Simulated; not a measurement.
## MgO: a scan of SCF settings

System: MgO, a measured crystal structure (space group Fm-3m); the cell holds 2 atoms. Source: COD entry 9006760; the sample's temperature and pressure aren't taken into account, and it need not be the stable phase.

```
Mg O
1.0
     0.00000    2.14100    2.14100
     2.14100    0.00000    2.14100
     2.14100    2.14100    0.00000
Mg O
1 1
Direct
  0.00000 0.00000 0.00000
  0.50000 0.50000 0.50000
```

Numbers behind element symbols give the atom's place in this list.

These are results of DFT, PBE, PAW, plane waves, scalar-relativistic (development build ahead of 0.2.0), not measurements.

```json
{
  "Plane-wave cutoff": "420 eV",
  "k-point mesh": "8×8×8 (Γ-centred)",
  "Occupations": "Fermi–Dirac smearing, 0.02 eV",
  "Spin": "off"
}
```

The starting density is a sum of atomic densities corrected by a trained network, so it is already close to self-consistency.

Gaps of semilocal functionals run low against measured ones.

Command:
```sh
dft run input.yaml --threads 2 --pin off --max-ram 5120MiB --backend cpu --events-out ev --progress --plain --runs-dir out
```

Machine: 2 threads of Arm Neoverse V2, on a shared host.

Each row changes the named settings. The search for lower states is off throughout, and rows that name a mixer don't switch to direct minimisation unless they say so. “A, then B” is a new run with the settings A changed by B. Counts include iterations that the program adds to test a close or to solve more bands, and some failed runs stop two short of their limit.

```tsv
settings	iteration limit	outcome	wall time (s)	result against the default run
default SCF settings	default	converged in 6 iterations	0.5	reference
one k-point (Gamma), no switch to direct minimisation	80	converged in 7 iterations	0.24	free energy shifted by +5245 meV/atom, pressure 62.1 GPa against -2.8
Broyden, β 0.5, preconditioner Kerker scaled by the density of states	80	converged in 5 iterations	0.37	the same free energy
Anderson, β 0.5, history 12, no preconditioner	80	converged in 5 iterations	0.37	the same free energy
Gaussian smearing, width 0.8 eV	80	converged in 6 iterations	0.39	free energy unchanged, zero-width estimate unchanged
Broyden, β 1.2, history 8	80	input refused	0.02	invalid value for `scf.mixing.beta`: must be finite and in (0, 1]; got 1.2
Broyden, β 1.2, history 8, then β lowered to 0.3	80	converged in 5 iterations	0.37	the same free energy
Fermi–Dirac smearing, width 1.2 eV	80	converged in 6 iterations	0.42	free energy shifted by -85.1 meV/atom, zero-width estimate shifted by +104 meV/atom, so these numbers say nothing of the material, pressure 2.6 GPa against -2.8
Broyden, β 0.5, preconditioner LDOS	80	converged in 5 iterations	0.37	the same free energy
MSR1 mixing, preconditioner none	80	converged in 6 iterations	0.38	the same free energy
iteration limit 8	8	converged in 5 iterations	0.37	the same free energy
density-residual threshold 1e-4 eV	default	converged in 6 iterations	0.42	the same free energy, the program's other tests kept it going past the loose threshold
```

With the default settings (MSR1 mixing, preconditioner none) the run converges, with a gap of 4.28 eV on the k-mesh. At the default threshold and band count the same state takes 5 iterations at best (“Broyden, β 0.5, preconditioner Kerker scaled by the density of states”) and 6 at worst (“MSR1 mixing, preconditioner none”). 1 of 12 runs gave no result.
